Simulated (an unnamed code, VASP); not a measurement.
Two plane-wave programs on Rb8H7 (a cell with a defect)

```xyz
15
Lattice="0.0000 6.0444 6.0444 6.0444 0.0000 6.0444 6.0444 6.0444 0.0000" Properties=species:S:1:pos:R:3 pbc="T T T"
Rb    6.1301    3.0222    3.0222
Rb    3.0222   -0.0857    3.0222
Rb    3.0222    3.0222   -0.0857
Rb    0.0000    0.0000    0.0000
Rb    6.0444    6.0444    6.0444
Rb    3.0222    3.0222    6.1301
Rb    3.0222    6.1301    3.0222
Rb   -0.0857    3.0222    3.0222
H     6.0444    6.0444    3.0222
H     6.0444    3.0222    6.0444
H     9.0666    6.0444    6.0444
H     3.0222    6.0444    6.0444
H     6.0444    9.0666    6.0444
H     6.0444    6.0444    9.0666
H     9.0666    9.0666    9.0666
```

Change from the starting cell: H vacancy, atoms relaxed.

Alike in both runs: functional PBE; k mesh 4 × 4 × 4; occupations gaussian, width 0.05 eV; no spin polarisation.

The unnamed code relaxed the structure, and its values are those at the end. VASP's run is a single point on that final structure, the one shown.

|  | VASP | unnamed code |
| --- | --- | --- |
| version | VASP 6.6.1 | unnamed code |
| potentials or method | VASP PAW PBE potentials, release 64 (Rb_sv, H) | scalar-relativistic, plane waves, PAW |
| plane-wave cutoff (eV) | 520 | 420 |
| valence electrons in the cell | 79 | 79 |

|  | VASP | unnamed code | unnamed code less VASP |
| --- | --- | --- | --- |
| gap on the k mesh at the Fermi level (eV) | none | none | - |
| pressure (GPa) | 0.5 | 0.5 | +0.01 |
| rms of the force components (eV/Å) | 0.004 | 0.004 | -0.0005 |

A gap of «none» marks a metal or a gap that the smearing closes. With one functional, cell and mesh, what is left measures potentials, basis and numerics. The unnamed code warned: «stress_scf_threshold_loose».

Run times:

|  | unnamed code | VASP |
| --- | --- | --- |
| wall time | 11 s | not given |
| run on | 4 threads | 1 core |
| processor | AMD EPYC 7R43 (Zen 3) | Intel Xeon Platinum 8488C (Sapphire Rapids) |
| launch command | `dft run input.yaml --threads 4 --pin off --max-ram 9216MiB --backend cpu --events-out ev --progress --plain --runs-dir out` | `mpirun -np 1 vasp_std > vasp.out` |

Each run was timed once on a host shared with other jobs, which can slow it. The unnamed code's time covers its whole relaxation, of 3 steps. The unnamed code was a development build. These times show the scale of the cost.
